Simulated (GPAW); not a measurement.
Input of a GPAW 26.7.0 run:

The input run.py:

```python
from ase import Atoms
from ase.dft.bandgap import bandgap
from ase.io import write
from ase.units import GPa
from gpaw import GPAW, PW

atoms = Atoms(['Sr', 'Fe', 'O', 'O', 'O'],
              cell=[[3.8288137933, 0.0, 0.0],
                    [0.0, 3.8288137933, 0.0],
                    [0.0, 0.0, 3.8288137933]],
              scaled_positions=[[0.0, 0.0, 0.0],
                                [0.5, 0.5, 0.5],
                                [0.5, 0.5, 0.0],
                                [0.5, 0.0, 0.5],
                                [0.0, 0.5, 0.5]],
              pbc=True)
atoms.set_initial_magnetic_moments([0.0, 3.0, 0.0, 0.0, 0.0])

calc = GPAW(mode=PW(800),
            xc='RPBE',
            kpts={'size': (5, 5, 5), 'gamma': True},
            occupations={'name': 'fermi-dirac', 'width': 0.05},
            nbands=33,
            convergence={'density': 1e-05, 'energy': 1e-05},
            maxiter=150,
            txt='gpaw.txt')
atoms.calc = calc
energy = atoms.get_potential_energy()
forces = atoms.get_forces()
stress = atoms.get_stress()
calc.write('gs.gpw')
write('result.traj', atoms)
print(f'Energy: {energy:.6f} eV')
print('Forces (eV/A):')
print(forces.round(4))
print('Stress (GPa):', (stress / GPa).round(3))
print('Moments:', calc.get_magnetic_moments().round(3))
print('Fermi level:', round(calc.get_fermi_level(), 4), 'eV')
print(f'Gap: {bandgap(calc)[0]:.4f} eV, direct: {bandgap(calc, direct=True)[0]:.4f} eV')

path = atoms.cell.bandpath('GXMGRX,MR', npoints=60, eps=1e-4)
bs_calc = calc.fixed_density(kpts=path, symmetry='off', nbands=48,
                             convergence={'bands': 'CBM+6.0', 'eigenstates': 1e-6}, txt='bands.txt')
bs = bs_calc.band_structure()
bs.write('bs.json')
print(f'Gap on the path: {bandgap(bs_calc)[0]:.4f} eV')
```

Potentials or basis: the program's PAW data sets (release 1.2.1) made for this functional, pw.

Command:

```bash
$ OMP_NUM_THREADS=1 python run.py
```

Question: Predict the site moments.

Answer: Sr +0.01; Fe +2.64; O +0.08 μB.

Question: Predict the pressure.

Answer: 7.9 GPa.

Levels at the corners of the path, in eV from the Fermi level:
Spin up:
| point | band 17 | band 18 | band 19 | band 20 | band 21 | band 22 | band 23 |
| --- | --- | --- | --- | --- | --- | --- | --- |
| Γ | -2.23 | -2.23 | -1.43 | -1.43 | -1.43 | 5.01 | 5.01 |
| X | -1.94 | -1.94 | -1.11 | -1.11 | 0.46 | 6.90 | 7.18 |
| M | -1.38 | -1.38 | -1.14 | -1.04 | 2.67 | 7.64 | 7.86 |
| Γ | -2.23 | -2.23 | -1.43 | -1.43 | -1.43 | 5.01 | 5.01 |
| R | -1.06 | -1.06 | -1.06 | 2.67 | 2.67 | 6.58 | 6.58 |
| X | -1.94 | -1.94 | -1.11 | -1.11 | 0.46 | 6.90 | 7.18 |
| M | -1.38 | -1.38 | -1.14 | -1.04 | 2.67 | 7.64 | 7.86 |
| R | -1.06 | -1.06 | -1.06 | 2.67 | 2.67 | 6.58 | 6.58 |
Spin down:
```csv
point,band 13,band 14,band 15,band 16,band 17,band 18,band 19,band 20
Γ,-1.91,-1.26,-1.26,-1.26,-0.85,-0.85,-0.85,0.27
X,-3.26,-2.72,-1.77,-1.77,-0.80,0.28,0.84,0.84
M,-3.80,-2.31,-2.31,-0.78,0.76,0.76,0.91,1.13
Γ,-1.91,-1.26,-1.26,-1.26,-0.85,-0.85,-0.85,0.27
R,-4.58,-0.70,-0.70,-0.70,1.13,1.13,1.13,4.18
X,-3.26,-2.72,-1.77,-1.77,-0.80,0.28,0.84,0.84
M,-3.80,-2.31,-2.31,-0.78,0.76,0.76,0.91,1.13
R,-4.58,-0.70,-0.70,-0.70,1.13,1.13,1.13,4.18
```

Caveat: a cell with one magnetic atom can't hold antiferromagnetic order, which such compounds often take; semilocal functionals often make such compounds metallic where correlation or magnetic order opens a gap, which also shifts bond lengths.

The RPBE band structure behind this (5 atoms in its input) took 2.5 min (wall time) on one thread of Arm Neoverse V2. The host was shared with other jobs.
